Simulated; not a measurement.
## LaCoO3: reading a single point

```xyz
5
Lattice="3.8049 0.0000 0.0000 0.0000 3.8049 0.0000 0.0000 0.0000 3.8049" Properties=species:S:1:pos:R:3 pbc="T T T"
La    0.0000    0.0000    0.0000
Co    1.9024    1.9024    1.9024
O     1.9024    1.9024    0.0000
O     0.0000    1.9024    1.9024
O     1.9024    0.0000    1.9024
```

The numbers come from plane-wave PAW DFT: r2SCAN, no spin polarisation, 500 eV, 7×7×7 Γ-centred k points, cold occupations (width 0.0171 eV). Nothing was relaxed.

**Question.** Is it stable against the elements?

**Answer.** -2.52 eV an atom against the elements' usual phases (free molecules for gases, crystals otherwise, with no correction for O₂ or N₂), so it is bound against them; other compounds may still compete. Relaxing would lower it.

**Question.** Which element gives electrons and which takes them?

**Answer.** Bader charges in e: La +2.16, Co +1.52, O -1.23. In the mean La gives up most and O takes most.

**Question.** What is the band gap?

**Answer.** The gap is 0.14 eV, indirect (the least direct gap found is 0.48 eV). A semilocal functional usually gives too small a gap.

**Question.** What does the stress say?

**Answer.** The pressure is -2.5 GPa (compression positive), so with the atoms held at these fractions the cell would first shrink.

**Question.** Describe some of the short contacts.

**Answer.** Co–O at 1.90 Å: least valence density 0.67 e/Å³ and ELF 0.11 there. La–O at 2.69 Å: least valence density 0.23 e/Å³ and ELF 0.10 there. These are pseudo-fields; inside the PAW spheres they differ from the all-electron ones.

**Question.** Which orbitals make up the band edges?

**Answer.** Within 0.7 eV of the edges, the states project mainly on Co d (66 %) and O p (29 %) below the gap and on Co d (83 %) above it.

Origin: a database entry at a rescaled volume. Caveats: no spin polarisation, so a magnetic state may lie lower; f levels without a U or exact exchange are poorly placed.

Time and hardware: the run behind this (5 atoms in its input) took 27 s of wall time on one thread (processor not recorded). The program was a development build.
